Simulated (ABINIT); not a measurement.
# SiO2 (P4_2/mnm) in ABINIT: notebook, part 2 of 2

ABINIT 10.8.3 (patched build). Earlier steps stand in the parts before.

**4. Single point, PBE**

The input, run.abi:

```
# Pseudopotentials
pp_dirpath "./"
pseudos "Si.upf, O.upf"

# Structure
acell 3*1.0
rprim
     7.9995300493     0.0000000000     0.0000000000
     0.0000000000     7.9995300493     0.0000000000
     0.0000000000     0.0000000000     5.0899678680
ntypat 2
znucl 14 8
natom 6
typat 1 1 2 2 2 2
xred
     0.0000000000     0.0000000000     0.0000000000
     0.5000000000     0.5000000000     0.5000000000
     0.8068390000     0.1931610000     0.5000000000
     0.3068390000     0.3068390000     0.0000000000
     0.1931610000     0.8068390000     0.5000000000
     0.6931610000     0.6931610000     0.0000000000

# Plane-wave basis
ecut 35.0

# k points
kptopt 1
ngkpt 4 4 8
nshiftk 1
shiftk 0.0 0.0 0.0

# Exchange and correlation
ixc 11

# Bands and occupations
nband 20
occopt 3
tsmear 0.00183747

# SCF cycle
nstep 100
tolvrs 1.0e-10

# Output
iomode 3
prtwf 0
prteig 0
prtebands 0
enunit 2
prtvol 2
prtden 1
prtvha 1
prtvclmb 1
prtpot 1
prtelf 1
```

Command:

```console
abinit run.abi > log 2>&1
```

The run converged. Its results:

- Free energy: -2037.1990 eV
- Largest force: 0.029 eV/Å
- Band gap on the k mesh: 5.08 eV, direct
- Valence electrons inside the program's atomic spheres: Si 1.98, 1.97; O 6.54, 6.53

Forces on the atoms (eV/Å):
```
Si   0.000  0.000  0.000
Si   0.000  0.000  0.000
O    0.020 -0.020  0.000
O    0.020  0.020  0.000
O   -0.020  0.020  0.000
O   -0.020 -0.020  0.000
```

Levels at points of the mesh, in eV from the valence-band top:
| k point | band 12 | band 13 | band 14 | band 15 | band 16 | band 17 | band 18 | band 19 | band 20 |
| --- | --- | --- | --- | --- | --- | --- | --- | --- | --- |
| (0.00, 0.00, 0.00) | -3.04 | -2.50 | -0.85 | -0.85 | 0.00 | 5.08 | 6.62 | 8.33 | 8.33 |
| (0.50, 0.00, 0.00) | -3.68 | -2.63 | -2.63 | -1.04 | -1.04 | 7.32 | 7.32 | 8.92 | 8.92 |
| (0.50, 0.50, 0.00) | -3.15 | -2.53 | -2.53 | -2.15 | -2.15 | 7.04 | 7.04 | 9.81 | 9.81 |
| (0.00, 0.00, 0.50) | -4.46 | -2.86 | -2.86 | -2.55 | -2.55 | 8.66 | 8.66 | 12.27 | 12.35 |
| (0.50, 0.00, 0.50) | -3.80 | -2.21 | -2.21 | -1.66 | -1.66 | 8.45 | 8.45 | 9.52 | 9.52 |
| (0.50, 0.50, 0.50) | -4.34 | -1.72 | -1.72 | -1.46 | -1.46 | 6.85 | 6.85 | 10.75 | 10.75 |

Caveat: the cutoff is too short for stress, so the log's stress isn't used.

**5. Single point, LDA**

Changes to run.abi since step 4:

```diff
@@ -5,7 +5,7 @@
 # Structure
-acell 3*1.0
+acell 3*1.0 Angstrom
 rprim
-     7.9995300493     0.0000000000     0.0000000000
-     0.0000000000     7.9995300493     0.0000000000
-     0.0000000000     0.0000000000     5.0899678680
+     4.2331690000     0.0000000000     0.0000000000
+     0.0000000000     4.2331690000     0.0000000000
+     0.0000000000     0.0000000000     2.6934950000
 ntypat 2
@@ -32,3 +32,3 @@
 # Exchange and correlation
-ixc 11
+ixc 7
 
@@ -48,4 +48,2 @@
 prtebands 0
-enunit 2
-prtvol 2
 prtden 1
```

Potentials or basis: PseudoDojo NC SR LDA v0.4.1 standard.

Command:

```console
mpirun --bind-to none -np 4 abinit run.abi > log 2>&1
```

run.abo:

```text
.Version 10.8.3 of ABINIT
 Symmetries : space group P4_2/m n m (#136); Bravais tP (primitive tetrag.)
================================================================================
 Values of the parameters that define the memory need of the present run
     intxc =       0    ionmov =       0      iscf =       7    lmnmax =       6
     lnmax =       6     mgfft =      45  mpssoang =       3    mqgrid =    3001
     natom =       6  nloc_mem =       1    nspden =       1   nspinor =       1
    nsppol =       1      nsym =      16    n1xccc =    2501    ntypat =       2
    occopt =       3   xclevel =       1
       mpw =        3236          nfft =       60750          nkpt =          30
================================================================================
================================================================================

--------------------------------------------------------------------------------
------------- Echo of variables that govern the present computation ------------
[... 271 lines left out ...]
                       2.6183329771E-03  2.6183329771E-03 -0.0000000000E+00
                      -2.6183329771E-03  2.6183329771E-03 -0.0000000000E+00
                      -2.6183329771E-03 -2.6183329771E-03 -0.0000000000E+00
            rprim      4.2331690000E+00  0.0000000000E+00  0.0000000000E+00
                       0.0000000000E+00  4.2331690000E+00  0.0000000000E+00
                       0.0000000000E+00  0.0000000000E+00  2.6934950000E+00
           strten      6.0070940886E-04  6.0070940886E-04  6.5130277000E-04
                       0.0000000000E+00  0.0000000000E+00  0.0000000000E+00
           xangst      0.0000000000E+00  0.0000000000E+00  0.0000000000E+00
                       2.1165845000E+00  2.1165845000E+00  1.3467475000E+00
                       3.4154858428E+00  8.1768315721E-01  1.3467475000E+00
                       1.2989013428E+00  1.2989013428E+00  0.0000000000E+00
                       8.1768315721E-01  3.4154858428E+00  1.3467475000E+00
                       2.9342676572E+00  2.9342676572E+00  0.0000000000E+00
             xred      0.0000000000E+00  0.0000000000E+00  0.0000000000E+00
                       5.0000000000E-01  5.0000000000E-01  5.0000000000E-01
                       8.0683900000E-01  1.9316100000E-01  5.0000000000E-01
                       3.0683900000E-01  3.0683900000E-01  0.0000000000E+00
                       1.9316100000E-01  8.0683900000E-01  5.0000000000E-01
                       6.9316100000E-01  6.9316100000E-01  0.0000000000E+00
 Calculation completed.
```

What came out:

| Quantity | Value |
| --- | --- |
| Free energy | -2037.2293 eV |
| Largest force | 0.190 eV/Å |
| Band gap on the k mesh | 5.05 eV, direct |
| Valence electrons inside the program's atomic spheres | Si 2.00; O 6.51, 6.50 |

Forces on the atoms (eV/Å):
```
Si   0.000  0.000  0.000
Si   0.000  0.000  0.000
O    0.135 -0.135  0.000
O    0.135  0.135  0.000
O   -0.135  0.135  0.000
O   -0.135 -0.135  0.000
```

Levels at points of the mesh, in eV from the valence-band top:
| k point | band 13 | band 14 | band 15 | band 16 | band 17 | band 18 | band 19 | band 20 |
| --- | --- | --- | --- | --- | --- | --- | --- | --- |
| (0.00, 0.00, 0.00) | -2.55 | -0.87 | -0.87 | 0.00 | 5.05 | 6.36 | 8.15 | 8.15 |
| (0.50, 0.00, 0.00) | -2.67 | -2.67 | -1.05 | -1.05 | 7.19 | 7.19 | 8.70 | 8.70 |
| (0.50, 0.50, 0.00) | -2.58 | -2.58 | -2.19 | -2.19 | 6.88 | 6.88 | 9.60 | 9.60 |
| (0.00, 0.00, 0.50) | -2.94 | -2.94 | -2.59 | -2.59 | 8.45 | 8.45 | 12.04 | 12.08 |
| (0.50, 0.00, 0.50) | -2.25 | -2.25 | -1.69 | -1.69 | 8.24 | 8.24 | 9.35 | 9.35 |
| (0.50, 0.50, 0.50) | -1.75 | -1.75 | -1.47 | -1.47 | 6.69 | 6.69 | 10.47 | 10.47 |

Caveat: the cutoff is too short for stress, so the log's stress isn't used.

**6. Single point, PBE**

Changes to run.abi since step 5:

```diff
@@ -2,10 +2,10 @@
 pp_dirpath "./"
-pseudos "Si.upf, O.upf"
+pseudos "Si_ONCV_PBE-1.2.upf, O_ONCV_PBE-1.2.upf"
 
 # Structure
-acell 3*1.0 Angstrom
+acell 4.233169 4.233169 2.693495 Angstrom
 rprim
-     4.2331690000     0.0000000000     0.0000000000
-     0.0000000000     4.2331690000     0.0000000000
-     0.0000000000     0.0000000000     2.6934950000
+     1.0000000000     0.0000000000     0.0000000000
+     0.0000000000     1.0000000000     0.0000000000
+     0.0000000000     0.0000000000     1.0000000000
 ntypat 2
@@ -23,3 +23,3 @@
 # Plane-wave basis
-ecut 35.0
+ecut 40.0
 
@@ -32,3 +32,3 @@
 # Exchange and correlation
-ixc 7
+ixc 11
 
@@ -37,3 +37,3 @@
 occopt 3
-tsmear 0.00183747
+tsmear 0.05 eV
 
@@ -48,2 +48,3 @@
 prtebands 0
+enunit 2
 prtden 1
```

Potentials or basis: SG15 NC PBE v1.2.

Command:

```console
mpirun --bind-to none -np 4 abinit run.abi > log 2>&1
```

run.abo:

```text
.Version 10.8.3 of ABINIT
 Symmetries : space group P4_2/m n m (#136); Bravais tP (primitive tetrag.)
================================================================================
 Values of the parameters that define the memory need of the present run
     intxc =       0    ionmov =       0      iscf =       7    lmnmax =       4
     lnmax =       4     mgfft =      48  mpssoang =       2    mqgrid =    3001
     natom =       6  nloc_mem =       1    nspden =       1   nspinor =       1
    nsppol =       1      nsym =      16    n1xccc =       0    ntypat =       2
    occopt =       3   xclevel =       2
       mpw =        3962          nfft =       69120          nkpt =          30
================================================================================
================================================================================

--------------------------------------------------------------------------------
------------- Echo of variables that govern the present computation ------------
--------------------------------------------------------------------------------
 -outvars: echo values of preprocessed input variables --------
            acell      7.9995300547E+00  7.9995300547E+00  5.0899678715E+00 Bohr
              amu      2.80855000E+01  1.59994000E+01
             ecut      4.00000000E+01 Hartree
           enunit           2
              ixc          11
         kptrlatt        4    0    0      0    4    0      0    0    8
          kptrlen      3.19981202E+01
            natom           6
            nband          20
            ngfft          48      48      30
             nkpt          30
[... 248 lines left out ...]
  sigma(3 3)= -2.87245023E-05  sigma(2 1)=  0.00000000E+00

-Cartesian components of stress tensor (GPa)         [Pressure=  6.4045E-01 GPa]
- sigma(1 1)= -5.38115908E-01  sigma(3 2)=  0.00000000E+00
- sigma(2 2)= -5.38115908E-01  sigma(3 1)=  0.00000000E+00
- sigma(3 3)= -8.45104035E-01  sigma(2 1)=  0.00000000E+00

== END DATASET(S) ==============================================================
================================================================================

 -outvars: echo values of variables after computation  --------
            acell      7.9995300547E+00  7.9995300547E+00  5.0899678715E+00 Bohr
           etotal     -7.2062498982E+01
            fcart      3.6140072416E-20  3.6140072416E-20 -0.0000000000E+00
                       3.6140072416E-20  3.6140072416E-20 -0.0000000000E+00
                      -9.7343885315E-04  9.7343885315E-04 -0.0000000000E+00
                      -9.7343885315E-04 -9.7343885315E-04 -0.0000000000E+00
                       9.7343885315E-04 -9.7343885315E-04 -0.0000000000E+00
                       9.7343885315E-04  9.7343885315E-04 -0.0000000000E+00
           strten     -1.8290187962E-05 -1.8290187962E-05 -2.8724502301E-05
                       0.0000000000E+00  0.0000000000E+00  0.0000000000E+00
           xangst      0.0000000000E+00  0.0000000000E+00  0.0000000000E+00
                       2.1165845000E+00  2.1165845000E+00  1.3467475000E+00
                       3.4154858428E+00  8.1768315721E-01  1.3467475000E+00
                       1.2989013428E+00  1.2989013428E+00  0.0000000000E+00
                       8.1768315721E-01  3.4154858428E+00  1.3467475000E+00
                       2.9342676572E+00  2.9342676572E+00  0.0000000000E+00
             xred      0.0000000000E+00  0.0000000000E+00  0.0000000000E+00
                       5.0000000000E-01  5.0000000000E-01  5.0000000000E-01
                       8.0683900000E-01  1.9316100000E-01  5.0000000000E-01
                       3.0683900000E-01  3.0683900000E-01  0.0000000000E+00
                       1.9316100000E-01  8.0683900000E-01  5.0000000000E-01
                       6.9316100000E-01  6.9316100000E-01  0.0000000000E+00
 Calculation completed.
```

What came out:

- Free energy: -1960.9205 eV
- Pressure: 0.6 GPa
- Largest force: 0.071 eV/Å
- Band gap on the k mesh: 5.12 eV, direct
- Valence electrons inside the program's atomic spheres: Si 1.98; O 6.53

Forces on the atoms (eV/Å):
```
Si   0.000  0.000  0.000
Si   0.000  0.000  0.000
O   -0.050  0.050  0.000
O   -0.050 -0.050  0.000
O    0.050 -0.050  0.000
O    0.050  0.050  0.000
```

Expect the measured gap to be larger: semilocal functionals such as PBE lack the derivative discontinuity.

**7. The runs side by side**

```tsv
level	potentials or basis	cutoff (eV)	gap on the mesh (eV)	largest force (eV/Å)
PBE	PseudoDojo NC SR PBE v0.4.1 standard	952	5.08	0.03
LDA	PseudoDojo NC SR LDA v0.4.1 standard	952	5.05	0.19
PBE	SG15 NC PBE v1.2	1088	5.12	0.07
```

Alike in all rows: task single point; no spin polarisation; cell as given; k mesh 4 × 4 × 8; smearing fermi-dirac 0.05 eV.

Total energies depend on the potentials used, so only differences within one code and one set of settings carry meaning.
